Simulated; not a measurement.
## MgZnO2: where the heat goes in a short trajectory

These are results of DFT PBE, scalar-relativistic, plane waves, PAW, not measurements. The runs took a 420 eV cutoff, a shifted (0.5, 0.5, 0.5 steps) 2×2×2 mesh and Fermi–Dirac smearing (0.039 eV). The mesh is coarse. No spin polarisation.

16 atoms start on the lattice sites below (V = 160.3 Å³, 1.01 times the source cell's; static pressure -2.10 GPa, largest force component 0.07 eV/Å) with velocities drawn for 450 K; Langevin thermostat aiming at the same temperature, fixed cell, 88 steps of 1 fs.

```
CELL_PARAMETERS angstrom
0.00000 3.52615 4.96290
-3.05374 -1.76308 4.96290
3.05374 -1.76308 4.96290
ATOMIC_POSITIONS crystal
Mg 0.00000 0.00000 0.00000
Mg 0.00000 0.50000 0.50000
Mg 0.50000 0.50000 0.00000
Mg 0.50000 0.00000 0.50000
Zn 0.50000 0.50000 0.50000
Zn 0.50000 0.00000 0.00000
Zn 0.00000 0.00000 0.50000
Zn 0.00000 0.50000 0.00000
O 0.25291 0.25291 0.25291
O 0.25291 0.75291 0.75291
O 0.75291 0.75291 0.25291
O 0.75291 0.25291 0.75291
O 0.74709 0.74709 0.74709
O 0.74709 0.24709 0.24709
O 0.24709 0.24709 0.74709
O 0.24709 0.74709 0.24709
```

| t (fs) | T (K) | kinetic energy (meV/atom) | potential energy over the first frame (meV/atom) | P with the kinetic part (GPa) |
| --- | --- | --- | --- | --- |
| 0.0 | 422 | 54.5 | 0.0 | -1.52 |
| 6.0 | 344 | 44.5 | 7.1 | -1.25 |
| 12.0 | 201 | 26.0 | 22.9 | -0.60 |
| 18.0 | 168 | 21.8 | 34.3 | 0.15 |
| 24.0 | 253 | 32.7 | 36.5 | 0.67 |
| 30.0 | 375 | 48.4 | 35.3 | 0.95 |
| 36.0 | 408 | 52.8 | 38.1 | 1.05 |
| 42.0 | 348 | 45.0 | 47.7 | 1.22 |
| 48.0 | 395 | 51.0 | 54.6 | 1.39 |
| 54.0 | 380 | 49.1 | 56.2 | 1.30 |
| 60.0 | 514 | 66.5 | 49.9 | 1.25 |
| 66.0 | 459 | 59.4 | 44.6 | 1.04 |
| 72.0 | 482 | 62.2 | 46.3 | 1.20 |
| 78.0 | 467 | 60.4 | 49.7 | 1.49 |
| 84.0 | 346 | 44.7 | 51.7 | 1.72 |

T counts 3N degrees of freedom. Means over every step of the second half, not only the rows shown: T = 425 K, kinetic energy 54.9 meV/atom, potential energy 50.3 meV/atom, P = 1.35 GPa.

Question: Does the potential energy follow equipartition for harmonic vibrations?

Answer: In a harmonic crystal each vibration holds as much potential as kinetic energy on average; T is counted on all 3N degrees of freedom here, and the thermostat also drives the centre of mass, which has no potential energy, so the share is (N − 1)/N of the kinetic energy, 51.4 meV/atom. The run has 50.3, a ratio of 0.98. That is near one, as for a crystal vibrating about its sites. So short a run gives a rough mean.

Question: Split the rise of pressure into the kinetic part and the rest. Can a thermal Grüneisen parameter be estimated?

Answer: The program counts the kinetic part as N k_B T/V = 0.58 GPa. The pressure lies 3.45 GPa over the static one in all, so the forces add 2.87 GPa. For a harmonic mode with ω ∝ V^(−γ) and an amplitude that scales with the cell, the forces add (2γ − 2/3)U/V, which needs no equipartition; when U equals the kinetic energy K, this and the kinetic part 2K/(3V) sum to the Mie–Grüneisen γE_th/V. With U = N × 50.3 meV, γ = 1/3 + V ΔP_forces/(2U) = 2.12, for harmonic vibrations a mean over the modes weighted by their potential energy, for uniform scaling of the cell (in a layered or otherwise anisotropic crystal this differs from γ under hydrostatic pressure). Most solids fall between 1 and 3, and tetrahedral, framework and layered ones often lower; anharmonic motion and pressure swings in a cell of 16 atoms make this value uncertain by tenths or more.

Cost: 1 run of about 4.9 core-minutes (earlier runs that led there not counted), on Intel Xeon Platinum 8559C (Emerald Rapids) (shared hosts).